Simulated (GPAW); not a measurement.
A run of GPAW 26.7.0:

File run.py:

```python
from ase import Atoms
from ase.dft.bandgap import bandgap
from ase.io import write
from ase.units import GPa
from gpaw import GPAW, PW

atoms = Atoms(['Sb', 'Sn'],
              cell=[[2.1534146819, 1.2432745463, 3.5737473948],
                    [-2.1534146819, 1.2432745463, 3.5737473948],
                    [0.0, -2.4865490925, 3.5737473948]],
              scaled_positions=[[0.5, 0.5, 0.5],
                                [0.0, 0.0, 0.0]],
              pbc=True)

calc = GPAW(mode=PW(600),
            xc='PBE',
            kpts={'size': (8, 8, 8), 'gamma': True},
            occupations={'name': 'fermi-dirac', 'width': 0.05},
            nbands=25,
            convergence={'density': 1e-05, 'energy': 1e-05},
            maxiter=150,
            txt='gpaw.txt')
atoms.calc = calc
energy = atoms.get_potential_energy()
forces = atoms.get_forces()
stress = atoms.get_stress()
calc.write('gs.gpw')
write('result.traj', atoms)
print(f'Energy: {energy:.6f} eV')
print('Forces (eV/A):')
print(forces.round(4))
print('Stress (GPa):', (stress / GPa).round(3))
print('Fermi level:', round(calc.get_fermi_level(), 4), 'eV')
print(f'Gap: {bandgap(calc)[0]:.4f} eV, direct: {bandgap(calc, direct=True)[0]:.4f} eV')
```

Potentials or basis: GPAW PAW data sets (gpaw-data 1.2.1), pw.

Launch:

```sh
$ OMP_NUM_THREADS=1 python run.py
```

Hardware: 1 thread of Intel(R) Xeon(R) 6975P-C (Granite Rapids), with other jobs on the host.

**Question.** How long does it take, and how much memory?

**Answer.** It took 25 s on 1 thread of Intel(R) Xeon(R) 6975P-C (Granite Rapids) (shared host), peak memory 0.22 GiB. Counts: scf iterations 9, plane waves 1930, bands 25, k points 65.
